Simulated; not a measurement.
# Which element?

Cell vectors (Å):

```
 1.9100  1.1028  6.2289
-1.9100  1.1028  6.2289
 0.0000 -2.2055  6.2289
```

| atom | a | b | c |
| --- | --- | --- | --- |
| X | 0.0000 | 0.0000 | 0.0000 |
| Cl | 0.2570 | 0.2570 | 0.2570 |
| Cl | 0.7430 | 0.7430 | 0.7430 |

Theory: PBEsol, PAW on the program's default frozen-core files (fitted under PBE), scalar-relativistic. k mesh 8×8×8, strains of ±0.005, fixed occupations.

Elastic constants of a crystal by Kohn-Sham DFT: slopes of the stress over finite engineering strains of the given cell, Voigt indices, Cartesian axes as in the cell vectors.

```
index  elastic (GPa)
   11           49.5
   12           17.4
   13            2.3
   14           -0.4
   33              4
   44            1.3
```

Task: All X atoms are one element. Which one was computed?

Result: Cd; the crystal is CdCl2 (R-3m).

Keep in mind: frozen-core PAW files fitted under PBE, their cores solved anew for the functional of the run; no dispersion correction, so the spacing and stiffness between layers or molecules are poor.

The PBEsol elastic-constant run behind this (3 atoms in its input) took 94 s on 2 threads of Intel Xeon Platinum 8488C (Sapphire Rapids), with a peak memory of 0.61 GiB. The host was shared with other jobs. The program was a development build.
